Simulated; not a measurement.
A series in volume scale on NbIr

Periodic Kohn-Sham DFT of a crystal at fixed atoms, scaled to volume_scale times the given cell; pressure positive in compression, energy less spherical unpolarised free atoms, largest_vzz the field gradient of largest size among the nuclei. The results are calculated, by an electronic-structure code.

The cell before it is scaled or strained (space group P4/mmm, No. 123):
```
NbIr
1.0
      2.8480     0.0000     0.0000
      0.0000     2.8480     0.0000
      0.0000     0.0000     3.8630
Nb Ir
1 1
Direct
  0.50000 0.50000 0.50000
  0.00000 0.00000 0.00000
```

Settings of every row: method all-electron LAPW; functional LDA; relativity scalar; k mesh 14x14x11; filling fermi-dirac; smearing width 0.08 eV; basis error target 0.25 meV/atom; nucleus gaussian.

Atom start moment: 0 on all atoms.

Limits: no spin-orbit coupling on heavy atoms.

| row | volume scale | V (Å³/atom) | energy less free atoms (eV/atom) | pressure (GPa) |
| --- | --- | --- | --- | --- |
| 1 | 0.94 | 14.727 | -11.5101 | 12.167 |
| 2 | 0.96 | 15.04 | -11.527 | 5.173 |
| 3 | 0.98 | 15.353 | -11.5309 | -1.087 |
| 4 | 0.99 | 15.51 | -11.5284 | -3.966 |
| 5 | 1 | 15.667 | -11.5231 | -6.689 |
| 6 | 1.01 | 15.823 | -11.5153 | -9.264 |
| 7 | 1.02 | 15.98 | -11.5051 | -11.699 |
| 8 | 1.04 | 16.293 | -11.4777 | -16.177 |
| 9 | 1.06 | 16.607 | ? | ? |

Question: what energy less free atoms and pressure should row 9 give?

Worked fit of energy less free atoms. Take u = (V_r/V)^(2/3) − 1 with V_r = 15.588 Å³ an atom, which is twice the finite (Eulerian) strain; such expansions in the strain, on which the Birch-Murnaghan equation of state is built, carry the rest volume and the bulk modulus. The shown rows have u = 0.03861, 0.02415, 0.01018, 0.00335, -0.00336, -0.00993, -0.01642, -0.02906. Least squares give energy less free atoms = −11.52611 − 0.7822 × u + 30.654 × u² + 8.9 × u³ eV/atom; a parabola predicts inner rows, each left out in turn, worse (root mean square 9.8e-05 against 4.7e-05 eV/atom). The rows lie off it by 0.0000, 0.0000, 0.0000, 0.0000, 0.0000, 0.0000, -0.0001, 0.0000. Its lowest point lies at u = 0.0127, or V = 15.3 Å³ an atom, and the curvature there gives the bulk modulus at fixed shape and fractions, B = (4/9)(1 + u)² E″(u)/V = 296 GPa. Letting shape and atoms relax would as a rule lower it, by much in layered, chain or molecular crystals. The withheld row has u = -0.04134, so the fit gives −11.52611 − 0.7822 × (-0.04134) + 30.654 × (-0.04134)² + 8.9 × (-0.04134)³ = -11.4420 eV/atom.

The calculation gave -11.4421 eV/atom. The fit lies 0.0001 eV/atom (0.11 % of the column's range) above it, one unit of the last digit. This row lies beyond the range of the fit.

Worked fit of pressure. Take u = (V_r/V)^(2/3) − 1 with V_r = 15.588 Å³ an atom, which is twice the finite (Eulerian) strain; such expansions in the strain, on which the Birch-Murnaghan equation of state is built, carry the rest volume and the bulk modulus. The shown rows have u = 0.03861, 0.02415, 0.01018, 0.00335, -0.00336, -0.00993, -0.01642, -0.02906. Least squares give pressure = −5.342 + 406.201 × u + 1180.46 × u² + 1144 × u³ GPa; a parabola predicts inner rows, each left out in turn, worse (root mean square 0.012 against 0.0043 GPa). The rows lie off it by 0.000, 0.001, -0.004, 0.002, 0.005, -0.004, 0.000, 0.000 (root mean square 0.0028 GPa). The pressure vanishes at u = 0.0127, or V = 15.3 Å³ an atom, and there the bulk modulus at fixed shape and fractions is B = −V dP/dV = (2/3)(1 + u) dP/du = 295 GPa. Letting shape and atoms relax would as a rule lower it, by much in layered, chain or molecular crystals. The withheld row has u = -0.04134, so the fit gives −5.342 + 406.201 × (-0.04134) + 1180.46 × (-0.04134)² + 1144 × (-0.04134)³ = -20.198 GPa.

The calculation gave -20.176 GPa. The fit lies 0.022 GPa (0.068 % of the column's range) below it; its largest miss of a shown row is 0.005 GPa. This row lies beyond the range of the fit.

Run times: 9 timed runs behind this (inputs of 2 atoms) needed 50 to 65 s of wall time each (median 52 s), on one thread of AMD EPYC 9R45 (Zen 5). Launch command: `dft run input.yaml --threads 1 --pin off --max-ram 3072MiB --backend cpu --events-out ev --progress --plain --runs-dir out`. The hosts were shared, and the program was a development build.
